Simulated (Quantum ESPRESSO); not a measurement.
## AgI under changes of volume

One of the cells (28.645 Å³/atom); the others are scaled copies at fixed shape and fractional positions:

```
I Ag
1.0
     3.85500    0.00000    0.00000
     0.00000    3.85500    0.00000
     0.00000    0.00000    3.85500
I Ag
1 1
Direct
  0.50000 0.50000 0.50000
  0.00000 0.00000 0.00000
```

Measurements of this composition are mostly on another form, of space group No. 229.

```yaml
Program: Quantum ESPRESSO 7.5
Functional: PBE
Potentials_or_basis: SSSP 1.3 efficiency PBE
Cutoff: 816 eV
Density_cutoff: 5987 eV
k_mesh: 7 × 7 × 7
Occupations: fermi-dirac, width 0.05 eV
Spin: no spin polarisation
```

| volume (Å³/atom) | energy over the lowest point (meV/atom) | pressure (GPa) |
| --- | --- | --- |
| 26.926 | 11.24 | 2.3 |
| 27.499 | 4.62 | 1.4 |
| 28.072 | 0.99 | 0.6 |
| 28.645 | 0.00 | -0.1 |
| 29.218 | 1.32 | -0.7 |
| 29.790 | ? | ? |
| 30.363 | 9.81 | -1.7 |

Task: What does the run at 29.790 Å³/atom give?

Result: Energy over the lowest point 4.67 meV/atom; pressure -1.2 GPa.

Worked out: A Birch-Murnaghan fit of order 3 (a polynomial in V^(-2/3)) to the other rows has its minimum at 28.59 Å³/atom with B0 = V·E''(V) = 33 GPa and B' = 5.4. It gives 4.67 meV/atom at 29.790 Å³/atom, against the run's 4.67, and -dE/dV = -1.2 GPa, against -1.2.

Energies are extrapolated to zero smearing.

Run times: 6 timed runs behind this (PBE single point; inputs of 2 atoms) took 12 to 15 s of wall time each (median 14 s), on one thread of Intel Xeon Platinum 8488C (Sapphire Rapids). Launch command: `OMP_NUM_THREADS=1 pw.x -in pw.in > pw.out`. The hosts were shared with other jobs.
